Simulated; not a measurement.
Input of a run:

input.yaml

```yaml
crystal:
  lattice:
    - [3.4762295762, 0.0, 0.0]
    - [-1.7381147881, 3.0105031223, 0.0]
    - [0.0, 0.0, 4.148076]
  atoms:
    - { symbol: Cd, position: [0.0, 0.0, 0.0] }
    - { symbol: O, position: [0.3333333333, 0.6666666667, 0.244219] }
    - { symbol: O, position: [0.6666666667, 0.3333333333, 0.755781] }
hamiltonian:
  xc: pbe
  pseudopotentials: { kind: paw }
kpoints:
  mp_grid: { grid: [9, 9, 7] }
scf:
  occupations: { method: gaussian, width: 0.027 }
output:
  forces: true
  stress: true
  eigenvalues: true
```

Potentials or basis: built-in PAW.

Command:

```sh
$ dft run input.yaml --threads 2 --pin off --max-ram 5632MiB --backend cpu --events-out ev --progress --plain --runs-dir out
```

(1) Estimate the pressure.

(2) Estimate the band gap on the k mesh.

(3) Estimate the largest force.

Results:

(1) -5.5 GPa.

(2) none (metal or under the smearing width).

(3) 0.064 eV/Å.

Caveat: the pressure holds a Pulay correction of +0.6 GPa for the finite cutoff.

Time and hardware: the PBE single point behind this (3 atoms in its input) needed 1.5 s of wall time on 2 threads of Arm Neoverse V1, with a peak memory of 0.33 GiB. The host was shared, so the time is rough. The program was a development build.
